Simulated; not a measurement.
**AlP under changes of volume**

One of the cells (20.246 Å³/atom); the others are scaled copies at fixed shape and fractional positions:

```
P Al
1.0
     0.00000    2.72550    2.72550
     2.72550    0.00000    2.72550
     2.72550    2.72550    0.00000
P Al
1 1
Direct
  0.75000 0.75000 0.75000
  0.00000 0.00000 0.00000
```

```yaml
Program: an electronic-structure code
Functional: PBE
Dispersion: D3(BJ)-ATM
Potentials_or_basis: JTH PAW
Cutoff: "840 eV (not typed: the program's choice for these potentials)"
k_mesh: 8 × 8 × 8
Occupations: fixed
Spin: no spin polarisation
```

```csv
volume (Å³/atom),energy over the lowest point (meV/atom),pressure (GPa),gap on the mesh (eV)
19.031,25.03,6.6,1.43
19.436,11.28,4.3,1.48
19.841,3.12,2.2,1.52
20.246,0.00,0.3,1.57
20.651,1.43,-1.4,1.61
21.056,6.97,-2.9,1.64
21.461,?,?,?
```

Question: What does the run at 21.461 Å³/atom give?

Answer: Energy over the lowest point 16.22 meV/atom; pressure -4.3 GPa; gap on the mesh 1.68 eV.

Worked out: A Birch-Murnaghan fit of order 3 (a polynomial in V^(-2/3)) to the other rows has its minimum at 20.32 Å³/atom with B0 = V·E''(V) = 89 GPa and B' = 4.1. It gives 16.22 meV/atom at 21.461 Å³/atom, against the run's 16.22, and -dE/dV = -4.3 GPa, against -4.3. A straight line through the other rows of the gap, of slope 2.11 eV per unit of ln V, extrapolates to 1.69 eV, against the run's 1.68.


A mesh can miss the band edges.

Cost: 7 timed runs behind this (inputs of 2 atoms) needed 3.2 to 5 s of wall time each (median 3.6 s), on one thread of Arm Neoverse V1. Launch command: `dft run input.yaml --threads 1 --pin off --max-ram 2560MiB --backend cpu --events-out ev --progress --plain --runs-dir out`. The hosts were shared, and the program was a development build.
